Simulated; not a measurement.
# Bond compression in LiCuO₂

```
Li Cu O
1.0
     2.85291   -1.34857    0.00000
     2.85291    1.34857    0.00000
    -2.70862    0.00000    4.80050
Li Cu O
1 1 2
Direct
  0.00000 0.00000 0.50000
  0.00000 0.00000 0.00000
  0.42472 0.42472 0.74786
  0.57528 0.57528 0.25214
```

The cell is Materials Project entry mp-9158, used as a structure alone.

Its shortest bond, of 1.830 Å between atom 2 (Cu) and the nearest image of atom 3 (O), is scaled by moving both atoms along it, with the cell held and the other atoms too. The force apart is half the difference of the two atoms' forces along the bond; it holds the pull and push of their other neighbours too.

Level of theory: DFT with PBEsol, scalar-relativistic, in the program; a Γ-centred 10×10×5 k mesh, Fermi–Dirac smearing of 0.05 eV, no spin polarisation. LAPW: all electrons, basis error target 1 meV/atom; PAW: frozen-core files, cutoff 420 eV.

Energies are extrapolated to zero smearing and count from the unscaled cell; pressure is positive in compression; gaps take the mesh and a band path. No temperature or zero-point motion is included.

The PAW files were made under PBE.

```csv
bond (Å),force apart (eV/Å),P LAPW (GPa),ΔE LAPW (eV/atom),P PAW − LAPW (GPa),ΔE PAW − LAPW (meV/atom),force PAW − LAPW (eV/Å)
1.830,-0.01,0.06,0.000,0.06,0.0,-0.001
1.647,5.09,7.52,?,0.05,-0.7,-0.020
1.464,16.40,?,0.558,0.16,-0.7,0.039
```

(1) What belongs in the row "1.647", column "ΔE LAPW (eV/atom)"?

(2) Give the missing entry: row "1.464", column "P LAPW (GPa)".

(3) How do the Löwdin populations by LAPW change from the unscaled cell to the last row, on the two atoms of the bond?

## Answers

(1) 0.102.

(2) 29.0.

(3) Cu2 3d 9.19 → 9.14, O3 2s 1.83 → 1.79, O3 2p 5.05 → 5.09 electrons an atom. These are projections on the shells that the free atoms fill; 0.21 e a cell lies outside them at the start and 0.23 e at the end.

Time and hardware: 6 timed runs behind this (inputs of 4 atoms) took 4.1 s to 5.6 min of wall time each (median 31 s), on one thread of Intel Xeon 6975P-C (Granite Rapids). Launch command: `dft run input.yaml --threads 1 --pin off --max-ram 3072MiB --backend cpu --events-out ev --progress --plain --runs-dir out`. The hosts were shared with other jobs. The program was a development build.
